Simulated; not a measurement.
# TiAu (P1): convergence with k mesh

Aim: find how far k mesh must go before the results for TiAu settle, at r2SCAN. This setting moves, with any that are tied to it; all else stays.

Program: an electronic-structure code. These are calculated values, not measurements. Logs are shortened: lines on timing, memory, paths and dates and some standing lists are left out, and cuts for length are marked.

## Step 1: The cell of the first run

The typed cell holds 2 atoms: a = 2.986 Å, b = 2.986 Å, c = 4.554 Å, α = 90.00°, β = 90.00°, γ = 120.00°.

The cell comes from a database or a generator and needn't be the stable form of this composition.

The cell isn't the ideal one: atoms moved at random, drawn with an rms of 0.05 Å.

## Step 2: With k mesh 3 × 3 × 2

Input file input.yaml:

```yaml
crystal:
  lattice:
    - [2.9864759274, 0.0, 0.0]
    - [-1.4932379637, 2.5863640209, 0.0]
    - [0.0, 0.0, 4.554018]
  atoms:
    - { symbol: Au, position: [0.320638, 0.657225, 0.503852] }
    - { symbol: Ti, position: [0.014523, 0.013419, -0.006051] }
hamiltonian:
  xc: r2scan
  pseudopotentials: { kind: nc, accuracy: standard }
kpoints:
  mp_grid: { grid: [3, 3, 2] }
scf:
  occupations: { method: methfessel_paxton, width: 0.1 }
output:
  forces: true
  stress: true
  eigenvalues: true
```

Potentials or basis: PseudoDojo standard (PBE files).

Launch:

```bash
$ dft run input.yaml --threads 2 --pin off --max-ram 5632MiB --backend cpu --events-out ev --progress --plain --runs-dir out
```

Run time: 11 s. Hardware: 2 threads of Intel Xeon at 2.70GHz, shared host; peak memory 0.49 GiB.

What came out:

- Free energy: -5706.8947 eV
- Pressure: -6.2 GPa
- Largest force: 0.264 eV/Å
- Band gap on the k mesh: none (metal or under the smearing width)

## Step 3: With k mesh 4 × 4 × 2

input.yaml: that of step 2 with these lines changed.

```diff
@@ -12,3 +12,3 @@
 kpoints:
-  mp_grid: { grid: [3, 3, 2] }
+  mp_grid: { grid: [4, 4, 2] }
 scf:
```

Potentials or basis: PseudoDojo standard (PBE files).

Launch:

```bash
$ dft run input.yaml --threads 2 --pin off --max-ram 5632MiB --backend cpu --events-out ev --progress --plain --runs-dir out
```

Wall time 8.4 s (2 threads of Intel Xeon at 2.70GHz, shared host); peak memory 0.51 GiB.

What came out:

```
Free energy            : -5706.5679 eV
Pressure               : -4.2 GPa
Largest force          : 0.310 eV/Å
Band gap on the k mesh : none (metal or under the smearing width)
```

## Step 4: With k mesh 5 × 5 × 3

input.yaml: that of step 3 with these lines changed.

```diff
@@ -12,3 +12,3 @@
 kpoints:
-  mp_grid: { grid: [4, 4, 2] }
+  mp_grid: { grid: [5, 5, 3] }
 scf:
```

Launch:

```bash
$ dft run input.yaml --threads 2 --pin off --max-ram 5632MiB --backend cpu --events-out ev --progress --plain --runs-dir out
```

It took 29 s on 2 threads of Intel Xeon at 2.70GHz, shared host; peak memory 0.52 GiB.

What came out:

```yaml
Free_energy: -5706.6795 eV
Pressure: -4.0 GPa
Largest_force: 0.309 eV/Å
Band_gap_on_the_k_mesh: none (metal or under the smearing width)
```

## Step 5: With k mesh 6 × 6 × 4

input.yaml: that of step 4 with these lines changed.

```diff
@@ -12,3 +12,3 @@
 kpoints:
-  mp_grid: { grid: [5, 5, 3] }
+  mp_grid: { grid: [6, 6, 4] }
 scf:
```

Launch:

```bash
$ dft run input.yaml --threads 2 --pin off --max-ram 5632MiB --backend cpu --events-out ev --progress --plain --runs-dir out
```

It took 33 s on 2 threads of Intel Xeon at 2.70GHz, shared host; peak memory 0.57 GiB.

Results:

- Free energy: -5706.6650 eV
- Pressure: -4.3 GPa
- Largest force: 0.229 eV/Å
- Band gap on the k mesh: none (metal or under the smearing width)

## Step 6: With k mesh 7 × 7 × 4

input.yaml: that of step 5 with these lines changed.

```diff
@@ -12,3 +12,3 @@
 kpoints:
-  mp_grid: { grid: [6, 6, 4] }
+  mp_grid: { grid: [7, 7, 4] }
 scf:
```

Potentials or basis: PseudoDojo standard (PBE files).

Launch:

```bash
$ dft run input.yaml --threads 2 --pin off --max-ram 5632MiB --backend cpu --events-out ev --progress --plain --runs-dir out
```

Run time: 33 s. Hardware: 2 threads of Intel Xeon at 2.70GHz, shared host; peak memory 0.6 GiB.

It converged, with:

- Free energy: -5706.6640 eV
- Pressure: -3.8 GPa
- Largest force: 0.245 eV/Å
- Band gap on the k mesh: none (metal or under the smearing width)

## Step 7: With k mesh 9 × 9 × 5

input.yaml: that of step 6 with these lines changed.

```diff
@@ -12,3 +12,3 @@
 kpoints:
-  mp_grid: { grid: [7, 7, 4] }
+  mp_grid: { grid: [9, 9, 5] }
 scf:
```

Launch:

```bash
$ dft run input.yaml --threads 2 --pin off --max-ram 5632MiB --backend cpu --events-out ev --progress --plain --runs-dir out
```

It took 72 s on 2 threads of Intel Xeon at 2.70GHz, shared host; peak memory 0.77 GiB.

Results (log left out):

```yaml
Free_energy: -5706.6716 eV
Pressure: -4.0 GPa
Largest_force: 0.258 eV/Å
Band_gap_on_the_k_mesh: none (metal or under the smearing width)
```

## Step 8: With k mesh 12 × 12 × 7

input.yaml: that of step 7 with these lines changed.

```diff
@@ -12,3 +12,3 @@
 kpoints:
-  mp_grid: { grid: [9, 9, 5] }
+  mp_grid: { grid: [12, 12, 7] }
 scf:
```

Launch:

```bash
$ dft run input.yaml --threads 2 --pin off --max-ram 5632MiB --backend cpu --events-out ev --progress --plain --runs-dir out
```

It took 2.6 min on 2 threads of Intel Xeon at 2.70GHz, shared host; peak memory 1.2 GiB.

It converged, with:

| Property | Result |
| --- | --- |
| Free energy | -5706.6732 eV |
| Pressure | -4.0 GPa |
| Largest force | 0.276 eV/Å |
| Band gap on the k mesh | none (metal or under the smearing width) |

## Step 9: With k mesh 14 × 14 × 8

input.yaml: that of step 8 with these lines changed.

```diff
@@ -12,3 +12,3 @@
 kpoints:
-  mp_grid: { grid: [12, 12, 7] }
+  mp_grid: { grid: [14, 14, 8] }
 scf:
```

Potentials or basis: PseudoDojo standard (PBE files).

Launch:

```bash
$ dft run input.yaml --threads 2 --pin off --max-ram 5632MiB --backend cpu --events-out ev --progress --plain --runs-dir out
```

Wall time 3.3 min (2 threads of Intel Xeon at 2.70GHz, shared host); peak memory 1.7 GiB.

It converged, with:

| Item | Value |
| --- | --- |
| Free energy | -5706.6720 eV |
| Pressure | -4.0 GPa |
| Largest force | 0.261 eV/Å |
| Band gap on the k mesh | none (metal or under the smearing width) |

## Step 10: With k mesh 17 × 17 × 10

input.yaml: that of step 9 with these lines changed.

```diff
@@ -12,3 +12,3 @@
 kpoints:
-  mp_grid: { grid: [14, 14, 8] }
+  mp_grid: { grid: [17, 17, 10] }
 scf:
```

Potentials or basis: PseudoDojo standard (PBE files).

Launch:

```bash
$ dft run input.yaml --threads 2 --pin off --max-ram 5632MiB --backend cpu --events-out ev --progress --plain --runs-dir out
```

The program printed:

```text
Warning: hamiltonian.xc reads the kinetic-energy density τ on the library's norm-conserving files, and those of Au, Ti were made for PBE. This build holds files of Au, Ti that were made for r²SCAN, which a deck under this functional can read where it names no table (hamiltonian.pseudopotentials.accuracy or source), types no xc_functional and has no exact exchange, max_exx_coeff or level of output.embedding that keeps them out. To compare such runs, type hamiltonian.pseudopotentials: {kind: paw, frozen_core: stored} on both or, where PAW refuses one, {kind: nc, accuracy: standard}
Warning: RAYON_NUM_THREADS=2 ignored (pool sized by the plan → 2); use --threads N
Engine: dft, x86_64-unknown-linux-gnu
Pseudopotentials: kind: nc
Pseudopotential: Au, nc, valence charge 19, recommended cutoff 1034.032677 eV (normal), Au.nc.paw (PseudoDojo's, or run here from an input of PseudoDojo's; its table is named by hamiltonian.pseudopotentials.accuracy)
Pseudopotential: Ti, nc, valence charge 12, recommended cutoff 1142.878222 eV (normal), Ti.nc.paw (PseudoDojo's, or run here from an input of PseudoDojo's; its table is named by hamiltonian.pseudopotentials.accuracy)
Functional definition: r2SCAN
  parameter k0 = 0.174
  parameter k1 = 0.065
  parameter a1 = 4.9479
  exchange = r2scan_x(k0 = k0, k1 = k1, a1 = a1)
  correlation = r2scan_c
Crystal: 2 atoms, lattice volume = 35.176 Å³
Basis set: ecut = 1142.878222 eV, 3055 PW (Γ), exchange–correlation on 144×144×216 points (64 copies of the dense FFT grid, shifted against one another)
Bands: 20, of which v1, the nominal top of the filled ones, is band 16 counted from 1 (15 counted from 0)
Symmetry: 1 space group operations
Space group: P1 (ITA 1), of the structure as read, at distance tolerance 3.3e-5 Å
k-points: 1446 of 2890 (time reversal used)
Non-local potential: Au, projectors of the file, l = 0: 2, l = 1: 2, l = 2: 2, l = 3: 1
Non-local potential: Ti, projectors of the file, l = 0: 2, l = 1: 2, l = 2: 2
Initial density: superposition of atomic densities (chi_scale 0.1, normalization cell, long waves kept (reshape's long-wave potential 0.00 eV rms))
Initial wavefunctions: pseudopotential atomic-orbital guess
Functional: x = r2scan, c = r2scan; τ floored in thin density (d = 2e-4 eV/Å³)
SCF iter   1: F=—  HF=-5719.735159 eV  |F-HF|=—  |Δ(HF+E_count)|=         —  Δρ=5.13e-1  dr2=2.15e2  dr2_τ=9.29e1  ethr=3.10e-3  ⟨swp⟩=6.5  Hψ=135262  notcnv=0
preconditioner: auto → none  [metal: Δε(μ)=0.000 eV  Ē_g=4.143 eV  σ=0.100 eV  W_gap=0.00  n_scr=8 (ndim 8)  ℏωp=24.2 eV  f_vac=0.000  D(μ)=2.20/eV (n_scr^D=22)  sad-step TF]
SCF iter   2: F=—  HF=-5712.604706 eV  |F-HF|=—  |Δ(HF+E_count)|=    7.13e0  S|Δr|=    0.00e0  Δρ=2.44e-1  dr2=2.59e1  dr2_τ=1.74e2  ethr=3.10e-3  ⟨swp⟩=5.4  Hψ=97425  notcnv=0  defer=303
SCF iter   3: F=—  HF=-5708.584531 eV  |F-HF|=—  |Δ(HF+E_count)|=    4.02e0  S|Δr|=    0.00e0  Δρ=1.31e-1  dr2=9.81e0  dr2_τ=6.12e0  ethr=3.10e-3  ⟨swp⟩=4.2  Hψ=76916  notcnv=0  defer=343
SCF iter   4: F=—  HF=-5706.795250 eV  |F-HF|=—  |Δ(HF+E_count)|=    1.79e0  S|Δr|=    0.00e0  Δρ=3.15e-2  dr2=6.96e-1  dr2_τ=3.42e-1  ethr=3.10e-3  ⟨swp⟩=3.6  Hψ=72274  notcnv=0  defer=164
SCF iter   5: F=—  HF=-5706.709953 eV  |F-HF|=—  |Δ(HF+E_count)|=   8.53e-2  S|Δr|=    0.00e0  Δρ=1.82e-2  dr2=2.34e-1  dr2_τ=1.34e-1  ethr=2.25e-3  ⟨swp⟩=1.5  Hψ=41168  notcnv=0
SCF iter   6: F=—  HF=-5706.683481 eV  |F-HF|=—  |Δ(HF+E_count)|=   2.65e-2  S|Δr|=    0.00e0  Δρ=1.10e-2  dr2=7.81e-2  dr2_τ=5.00e-2  ethr=7.55e-4  ⟨swp⟩=2.6  Hψ=47537  notcnv=0  defer=2
SCF iter   7: F=—  HF=-5706.673195 eV  |F-HF|=—  |Δ(HF+E_count)|=   1.03e-2  S|Δr|=    0.00e0  Δρ=4.08e-3  dr2=1.10e-2  dr2_τ=8.33e-4  ethr=2.52e-4  ⟨swp⟩=1.0  Hψ=40497  notcnv=0  defer=2
SCF iter   8: F=—  HF=-5706.671434 eV  |F-HF|=—  |Δ(HF+E_count)|=   1.76e-3  S|Δr|=    0.00e0  Δρ=9.91e-4  dr2=6.06e-4  dr2_τ=6.91e-5  ethr=3.55e-5  ⟨swp⟩=1.6  Hψ=32963  notcnv=0  defer=2
SCF iter   9: F=—  HF=-5706.671393 eV  |F-HF|=—  |Δ(HF+E_count)|=   4.07e-5  S|Δr|=    0.00e0  Δρ=4.93e-4  dr2=1.90e-4  dr2_τ=8.37e-5  ethr=1.95e-6  ⟨swp⟩=1.9  Hψ=36525  notcnv=0  defer=2
SCF iter  10: F=—  HF=-5706.671366 eV  |F-HF|=—  |Δ(HF+E_count)|=   2.74e-5  S|Δr|=    0.00e0  Δρ=4.65e-5  dr2=3.08e-7  dr2_τ=2.01e-7  ethr=6.14e-7  ⟨swp⟩=2.0  Hψ=34468  notcnv=0  defer=2
SCF iter  11: F=—  HF=-5706.671368 eV  |F-HF|=—  |Δ(HF+E_count)|=   1.87e-6  S|Δr|=    0.00e0  Δρ=1.33e-5  dr2=2.73e-8  dr2_τ=2.36e-8  ethr=3.23e-10  ⟨swp⟩=10.5  Hψ=198524  notcnv=0
SCF iter  12: F=-5706.671368 eV  HF=-5706.671368 eV  |F-HF|=1.83e-9  |Δ(HF+E_count)|=   4.73e-9  S|Δr|=    0.00e0  Δρ=3.71e-6  dr2=3.13e-9  dr2_τ=4.57e-9  ethr=8.82e-11  ⟨swp⟩=3.2  Hψ=125984  notcnv=0
SCF 1 converged in 12 iterations: F = -5706.671368 eV  dr2 = 3.13e-9
SCF converged after 12 iterations
Stability not checked: this state was not tested for a lower state beside it, because cold or Methfessel-Paxton smearing, or corrected tetrahedra, fill the levels in a way that the test cannot read (fill_not_monotonic; see scf.lower_state_search)
Free energy (F): -5706.671368 eV
Harris-Foulkes:  -5706.671368 eV  (|F-HF|=1.83e-9)
Internal energy: -5706.670075 eV  (E = F + TS)
E sigma→0 (E₀):  -5706.671045 eV
Entropy (-TS):   -0.001293 eV (-0.646 meV/atom)
Fermi energy:    16.704020 eV
Step filling:    the computed levels leave a gap of 0.0001 eV = 0.0 smearing widths at the electron count; against every level under it full and every level over it empty, smearing changes F+E_penalty+E_count by -0.367 meV and its σ→0 estimate by -0.044 meV
--- Per-component energies (eV) ---
  E_band       = -447.641721
  E_kinetic    = 1794.723267
  E_local      = -3816.046023  (includes V_loc(G=0)·N_el)
  E_nonlocal   = 90.766410
  E_hartree    = 1152.436966
  E_xc         = -1006.051688
  E_vxc        = -876.605473  (∫ρ·V_xc dr)
  E_vtau       = 54.644559  (kinetic-family band-sum trace: ∫τ·v_τ [+ j·A + Jᵃ·Aᵃ] dr)
  E_ewald      = -3922.499006
  E_smearing   = -0.001293  (= −TS)
  E_closure    = 0.000000  (closes the sum)
  Σ components = -5706.671368   (vs F -5706.671368, Δ=0.00e0)
--- Forces (eV/Å), atoms counted from 1 ---
  atom   1  Au     0.07277028     0.10784790    -0.22908240
  atom   2  Ti    -0.07274443    -0.10783530     0.22910013
  max |Σ_I F_I| component: 2.59e-5 eV/Å
--- Stress (GPa, compression-positive) ---
       -3.357340      -0.746177      -0.058051
       -0.746177      -1.534080      -0.108801
       -0.058051      -0.108801      -7.092023
  P = ⅓ Tr σ = -3.9945 GPa (-39.945 kbar)
--- Band table (eV; the first three rows and the last of 1446) ---
  k-point 0: bands = ["-92.1478", "-43.6317", "-42.5294", "-42.3745", "-42.3578", "-18.5645", "-18.1861", "-18.1851", "7.6536", "10.2974", "11.7871", "11.7973", "12.7025", "12.8096", "15.7331", "16.6710", "17.6586", "17.6690", "19.0612", "19.1507"]
  k-point 1: bands = ["-92.1478", "-43.6325", "-42.5285", "-42.3745", "-42.3578", "-18.5657", "-18.1861", "-18.1851", "7.7293", "10.3296", "11.7808", "11.7918", "12.7043", "12.8026", "15.3116", "16.7412", "17.6821", "17.6858", "19.0715", "19.1464"]
  k-point 2: bands = ["-92.1478", "-43.6345", "-42.5262", "-42.3745", "-42.3578", "-18.5687", "-18.1861", "-18.1852", "7.9410", "10.4323", "11.7649", "11.7783", "12.7072", "12.7835", "14.4054", "16.7842", "17.7317", "17.7515", "19.0943", "19.1289"]
  k-point 1445: bands = ["-92.1429", "-43.5778", "-42.5155", "-42.4678", "-42.4053", "-18.5642", "-18.5116", "-18.2818", "9.9697", "10.7254", "11.3084", "12.1421", "13.4197", "14.4780", "15.9705", "16.4893", "17.6299", "18.9734", "19.9605", "21.2414"]
```

It took 5.3 min on 2 threads of Intel Xeon at 2.70GHz, shared host; peak memory 2.7 GiB.

What came out:

```
Free energy            : -5706.6714 eV
Pressure               : -4.0 GPa
Largest force          : 0.263 eV/Å
Band gap on the k mesh : none (metal or under the smearing width)
```

## Step 11: Summary

```
      k mesh  energy less the tightest run, at zero smearing (meV/atom)  pressure (GPa)  largest force (eV/Å)  SCF cycles  CPU time (s)  peak memory (GiB)
   3 × 3 × 2                                                    -111.68           -6.20                 0.264          16            22               0.49
   4 × 4 × 2                                                      51.53           -4.18                 0.310          11            16               0.51
   5 × 5 × 3                                                      -4.73           -3.95                 0.309          15            55               0.52
   6 × 6 × 4                                                       3.66           -4.26                 0.229          12            63               0.57
   7 × 7 × 4                                                       3.51           -3.82                 0.245          12            64                0.6
   9 × 9 × 5                                                      -0.18           -4.01                 0.258          12           140               0.77
 12 × 12 × 7                                                      -1.00           -4.02                 0.276          12           310                1.2
 14 × 14 × 8                                                      -0.41           -3.98                 0.261          12           390                1.7
17 × 17 × 10                                                       0.00           -3.99                 0.263          12           640                2.7
```

Against the tightest run, the energy stays within 1 meV/atom from 14 × 14 × 8 on; the pressure stays within 0.1 GPa from 9 × 9 × 5 on; the largest force stays within 0.005 eV/Å from 14 × 14 × 8 on. Meshes of other sizes hit other points, so gaps and Fermi surfaces needn't settle smoothly. The tightest run that finished is the yardstick and may itself not be fully converged.

Caveats: the meta-GGA runs on potentials made for a GGA; the potentials were made for another functional, which shifts forces and pressure.
